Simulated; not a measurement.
Runs of the program on MnAu. Symmetry: P4/mmm, No. 123, tetragonal system. Conventional cell: a = 3.189 Å, b = 3.189 Å, c = 3.310 Å, α = 90.00°, β = 90.00°, γ = 90.00°. Au (site symmetry 4/mmm) has 8 Mn at 2.80 Å and 4 Au at 3.19 Å as nearest neighbours. Mn (site symmetry 4/mmm) has 8 Au at 2.80 Å and 4 Mn at 3.19 Å as nearest neighbours. The cell comes from a database or a generator and needn't be the stable form of this composition.

```csv
task,level,potentials or basis,U,cutoff (eV),basis error allowed,gap on the mesh (eV),pressure (GPa),moment (μB)
band structure,PBEsol,"all-electron LAPW, non-relativistic",-,248,0.001 eV/atom,-,(c),3.99
band structure,PBEsol,"all-electron LAPW, inner shells corrected to Dirac's equation",-,248,0.001 eV/atom,-,-7.8,4.11
density of states,PBEsol+U,"all-electron LAPW, scalar-relativistic","Au d U = 8 eV, Mn d U = 8 eV",248,0.001 eV/atom,none,12.1,4.88
density of states,PBEsol+U,"all-electron LAPW, scalar-relativistic","Au d U = 6 eV, Mn d U = 6 eV",248,0.001 eV/atom,none,8.4,4.79
density of states,PBEsol+U,"all-electron LAPW, scalar-relativistic","Au d U = 4 eV, Mn d U = 4 eV",248,0.001 eV/atom,none,4.1,4.68
density of states,PBEsol+U,"all-electron LAPW, scalar-relativistic","Au d U = 2 eV, Mn d U = 2 eV",248,0.001 eV/atom,none,-1.6,(b)
band structure,PBEsol,all-electron PAW datasets made for the crystal,-,260,-,-,-7.8,4.11
band structure,PBEsol,"all-electron LAPW, scalar-relativistic",-,248,0.001 eV/atom,-,-7.8,4.11
band structure,LDA,"all-electron LAPW, scalar-relativistic",-,248,0.001 eV/atom,-,-13.2,4.02
band structure,r2SCAN,"all-electron LAPW, scalar-relativistic",-,248,0.001 eV/atom,-,(a),(d)
```

Alike in all rows: spin collinear, ferromagnetic start; cell as given; k mesh 8 × 8 × 8; smearing fermi-dirac 0.05 eV.

Problem. Estimate the missing entries.

Solution. (a) -1.7; (b) 4.44; (c) 6.1; (d) 4.34.

Caveats: the magnetic state may not be the lowest (some runs); U is the effective U less J, on atomic orbitals that reach past the spheres (some runs); the U is typed as a test and isn't derived for this compound (some runs); relativity is left out, which matters for the heavier elements (some runs).

A k mesh can miss the band edges, and the runs leave out spin-orbit coupling on Au.

A gap of «none» marks a metal or a gap under the smearing width.

Not every run made on this cell is shown here.

Run times: 10 timed runs behind this (inputs of 2 atoms) took 22 s to 3 min of wall time each (median 40 s), on 2 threads of Arm Neoverse V2 or Intel Xeon at 2.5 GHz (Skylake/Cascade Lake). Among them: PBEsol band structure (4 runs), 22 to 35 s each; LDA band structure, 2 min; r2SCAN band structure, 3 min. Launch command: `dft run input.yaml --threads 2 --pin off --max-ram 6144MiB --backend cpu --events-out ev --progress --plain --runs-dir out`. The times give a sense of scale, and aren't a controlled comparison. The hosts were shared, so the times are rough. The program was a development build.
